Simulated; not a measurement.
Level of theory: DFT PBE, scalar-relativistic, plane waves, PAW.

Structure of Ta2Si:

```yaml
crystal:
  lattice:
    - [-3.09633, 3.09633, 2.54126]
    - [3.09633, -3.09633, 2.54126]
    - [3.09633, 3.09633, -2.54126]
  atoms:
    - { symbol: Ta, position: [0.66332, 0.83668, 0.50000] }
    - { symbol: Ta, position: [0.83668, 0.33668, 0.17337] }
    - { symbol: Ta, position: [0.33668, 0.16332, 0.50000] }
    - { symbol: Ta, position: [0.16332, 0.66332, 0.82663] }
    - { symbol: Si, position: [0.25000, 0.25000, 0.00000] }
    - { symbol: Si, position: [0.75000, 0.75000, 0.00000] }
```

Plane waves to 420 eV, a k mesh through Γ of 10×10×10 on the computed 6-atom cell and Gaussian smearing (0.10 eV); no spin polarisation.

Levels along Γ–X–M–Γ–Z | Z0–M | X–P–N–Γ, in eV from the Fermi level, sorted by energy at each point. Points in fractions of the primitive reciprocal vectors: Γ (0.000 0.000 0.000), X (0.000 0.000 0.500), M (-0.500 0.500 0.500), Z (0.418 0.418 -0.418), Z0 (-0.418 0.582 0.418), P (0.250 0.250 0.250), N (0.000 0.500 0.000).
| point | k (1/Å, with 2π) | band 27 | band 28 | band 29 | band 30 | band 31 | band 32 | band 33 |
| --- | --- | --- | --- | --- | --- | --- | --- | --- |
| Γ | 0.000 | -2.46 | -2.00 | 0.20 | 0.21 | 0.89 | 1.32 | 1.32 |
| - | 0.102 | -2.43 | -1.97 | 0.07 | 0.22 | 0.84 | 1.08 | 1.24 |
| - | 0.205 | -2.35 | -2.03 | -0.13 | 0.28 | 0.71 | 0.77 | 1.04 |
| - | 0.307 | -2.25 | -2.23 | -0.18 | 0.35 | 0.49 | 0.59 | 0.76 |
| - | 0.410 | -2.18 | -2.15 | -0.04 | 0.28 | 0.29 | 0.43 | 0.65 |
| - | 0.512 | -2.05 | -1.81 | 0.13 | 0.14 | 0.18 | 0.24 | 0.85 |
| - | 0.615 | -1.98 | -1.55 | -0.10 | 0.06 | 0.11 | 0.52 | 1.11 |
| X | 0.717 | -1.95 | -1.45 | -0.18 | 0.03 | 0.08 | 0.65 | 1.31 |
| - | 0.820 | -1.94 | -1.42 | -0.16 | -0.04 | 0.06 | 0.57 | 1.28 |
| - | 0.922 | -1.88 | -1.40 | -0.24 | -0.10 | 0.04 | 0.41 | 1.24 |
| - | 1.025 | -1.78 | -1.50 | -0.48 | -0.01 | 0.01 | 0.22 | 1.25 |
| - | 1.127 | -1.67 | -1.66 | -0.71 | -0.08 | 0.07 | 0.09 | 1.29 |
| - | 1.230 | -1.54 | -1.52 | -0.89 | -0.30 | -0.06 | 0.17 | 1.09 |
| - | 1.332 | -1.39 | -1.16 | -0.98 | -0.62 | -0.15 | 0.23 | 0.81 |
| M | 1.435 | -1.04 | -1.02 | -0.98 | -0.98 | -0.20 | 0.25 | 0.71 |
| - | 1.580 | -1.48 | -1.28 | -0.96 | -0.51 | -0.09 | 0.22 | 0.92 |
| - | 1.725 | -1.78 | -1.66 | -0.78 | -0.23 | 0.15 | 0.25 | 1.26 |
| - | 1.870 | -2.16 | -1.91 | -0.49 | -0.29 | 0.39 | 0.42 | 0.85 |
| - | 2.015 | -2.15 | -2.13 | -0.59 | -0.10 | 0.54 | 0.55 | 0.72 |
| - | 2.160 | -2.29 | -2.04 | -0.49 | 0.37 | 0.38 | 0.67 | 1.02 |
| - | 2.305 | -2.40 | -1.96 | -0.07 | 0.25 | 0.81 | 0.91 | 1.24 |
| Γ | 2.450 | -2.46 | -2.00 | 0.20 | 0.21 | 0.89 | 1.32 | 1.32 |
| - | 2.597 | -2.44 | -1.58 | -0.03 | 0.01 | 0.83 | 1.39 | 1.39 |
| - | 2.745 | -2.29 | -1.11 | -0.50 | -0.44 | 0.67 | 1.26 | 1.26 |
| - | 2.893 | -2.02 | -1.19 | -0.90 | -0.77 | 0.55 | 0.93 | 0.93 |
| - | 3.041 | -1.65 | -1.65 | -0.98 | -0.98 | 0.53 | 0.54 | 0.54 |
| - | 3.188 | -1.23 | -1.20 | -1.02 | -0.74 | 0.17 | 0.22 | 0.22 |
| - | 3.336 | -0.95 | -0.95 | -0.91 | -0.57 | 0.16 | 0.16 | 0.19 |
| Z | 3.484 | -1.11 | -0.93 | -0.93 | -0.64 | -0.30 | 0.43 | 0.43 |
| Z0 | 3.484 | -1.11 | -0.93 | -0.93 | -0.64 | -0.30 | 0.43 | 0.43 |
| - | 3.513 | -1.19 | -0.94 | -0.94 | -0.57 | -0.41 | 0.49 | 0.49 |
| - | 3.542 | -1.26 | -0.95 | -0.95 | -0.52 | -0.50 | 0.55 | 0.55 |
| - | 3.571 | -1.30 | -0.96 | -0.96 | -0.63 | -0.42 | 0.55 | 0.61 |
| - | 3.599 | -1.25 | -0.97 | -0.97 | -0.74 | -0.35 | 0.44 | 0.65 |
| - | 3.628 | -1.18 | -0.97 | -0.97 | -0.84 | -0.28 | 0.34 | 0.68 |
| - | 3.657 | -1.11 | -0.98 | -0.98 | -0.94 | -0.23 | 0.28 | 0.70 |
| M | 3.686 | -1.04 | -1.02 | -0.98 | -0.98 | -0.20 | 0.25 | 0.71 |
| X | 3.686 | -1.95 | -1.45 | -0.18 | 0.03 | 0.08 | 0.65 | 1.31 |
| - | 3.774 | -1.99 | -1.43 | -0.31 | 0.04 | 0.06 | 0.67 | 1.33 |
| - | 3.862 | -2.04 | -1.39 | -0.60 | -0.01 | 0.05 | 0.74 | 1.39 |
| - | 3.951 | -2.04 | -1.34 | -0.96 | -0.16 | 0.06 | 0.86 | 1.50 |
| - | 4.039 | -1.99 | -1.32 | -1.31 | -0.37 | 0.08 | 1.03 | 1.70 |
| - | 4.127 | -1.92 | -1.66 | -1.29 | -0.62 | 0.15 | 1.24 | 1.87 |
| - | 4.216 | -1.95 | -1.87 | -1.23 | -0.87 | 0.36 | 1.28 | 1.50 |
| P | 4.304 | -1.88 | -1.88 | -1.09 | -1.09 | 0.74 | 0.74 | 1.79 |
| - | 4.376 | -1.88 | -1.88 | -1.09 | -1.09 | 0.75 | 0.75 | 1.80 |
| - | 4.449 | -1.87 | -1.87 | -1.10 | -1.10 | 0.75 | 0.75 | 1.83 |
| - | 4.521 | -1.86 | -1.86 | -1.11 | -1.11 | 0.75 | 0.75 | 1.87 |
| - | 4.594 | -1.86 | -1.86 | -1.11 | -1.11 | 0.73 | 0.73 | 1.89 |
| - | 4.666 | -1.88 | -1.88 | -1.10 | -1.10 | 0.71 | 0.71 | 1.88 |
| - | 4.739 | -1.91 | -1.91 | -1.08 | -1.08 | 0.69 | 0.69 | 1.87 |
| N | 4.811 | -1.93 | -1.93 | -1.07 | -1.07 | 0.68 | 0.68 | 1.86 |
| - | 4.925 | -1.93 | -1.66 | -1.10 | -0.99 | 0.22 | 1.33 | 1.71 |
| - | 5.040 | -2.00 | -1.27 | -1.07 | -0.95 | 0.12 | 1.48 | 1.81 |
| - | 5.154 | -2.12 | -1.24 | -0.89 | -0.69 | 0.27 | 1.27 | 1.68 |
| - | 5.268 | -2.27 | -1.39 | -0.59 | -0.35 | 0.49 | 1.15 | 1.53 |
| - | 5.382 | -2.39 | -1.56 | -0.29 | -0.05 | 0.69 | 1.13 | 1.41 |
| - | 5.497 | -2.46 | -1.80 | 0.04 | 0.14 | 0.84 | 1.21 | 1.33 |
| Γ | 5.611 | -2.46 | -2.00 | 0.20 | 0.21 | 0.89 | 1.32 | 1.32 |

Spin-orbit coupling is left out, which matters for the bands of heavy elements.

A run of the PBE single point behind this (6 atoms in its input) took 2.5 min of wall time on one thread of Intel Xeon Platinum 8375C (Ice Lake), with a peak memory of 0.96 GiB. Command: `dft run input.yaml --threads 1 --pin off --max-ram 2560MiB --backend cpu --events-out ev --progress --plain --runs-dir out`. The host was shared, and the program was a development build.
